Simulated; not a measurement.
The system is GaAgS2.

```xyz
8
Lattice="4.0664 -4.0671 0.0000 4.0664 4.0671 0.0000 -4.0592 0.0000 5.1972" Properties=species:S:1:pos:R:3 pbc="T T T"
Ag    1.9734    3.0669    2.6300
Ag    4.0030   -3.0669    0.0314
Ga    1.9626   -1.0146    2.6312
Ga    3.9923    1.0146    0.0326
S     5.8726    1.1819    1.3245
S     0.0916   -0.8669    3.9387
S     3.8430   -1.1819    3.9232
S     2.1212    0.8669    1.3400
```

The cell comes from a database or a generator and needn't be the stable form of this composition.

| Property | Result |
| --- | --- |
| Program | unnamed code |
| Task | single point |
| Functional | PBE |
| Potentials or basis | all-electron LAPW, scalar-relativistic |
| Cutoff | 295 eV (chosen from the basis error) |
| Basis error allowed | 0.001 eV/atom |
| k mesh | 5 × 5 × 5 |
| Occupations | fermi-dirac, width 0.05 eV |
| Spin | no spin polarisation |

On this cell: pressure 2.1 GPa; largest force 0.202 eV/Å; band gap on the k mesh 1.09 eV, direct.

The same run follows on a disturbed copy (atoms moved at random, drawn with an rms of 0.05 Å):

```xyz
8
Lattice="4.0664 -4.0671 0.0000 4.0664 4.0671 0.0000 -4.0592 0.0000 5.1972" Properties=species:S:1:pos:R:3 pbc="T T T"
Ag    1.9612    3.0166    2.6395
Ag    3.9765   -3.0658    0.0562
Ga    1.9524   -1.0022    2.6519
Ga    3.9680    1.0792    0.0241
S     5.8657    1.1903    1.3797
S     0.1216   -0.8645    3.9553
S     3.8404   -1.2188    3.9619
S     2.1196    0.8702    1.3653
```

Problem. What changes?

Solution. The energy moves by +12.0 meV/atom; pressure 2.5 GPa; largest force 1.297 eV/Å; band gap on the k mesh 1.13 eV, direct.

Forces on the atoms (eV/Å):
```
Ag   0.073  0.179  0.071
Ag   0.004  0.011  0.017
Ga   0.179 -0.058 -0.030
Ga   0.320 -1.078  0.647
S   -0.067 -0.329 -0.252
S   -0.480  0.071  0.296
S    0.099  1.147 -0.595
S   -0.128  0.057 -0.154
```

Stress tensor (GPa, compression positive):
```
 1.72 -0.04 -0.55
-0.04  3.17 -0.83
-0.55 -0.83  2.63
```

Of two timed runs behind this (PBE single point; inputs of 8 atoms), the shorter needed 1.7 min of wall time and the longer 3.2 min, on 4 threads of Intel Xeon at 2.7 GHz. Launch command: `dft run input.yaml --threads 4 --pin off --max-ram 12288MiB --backend cpu --events-out ev --progress --plain --runs-dir out`. The hosts were shared, and the program was a development build.
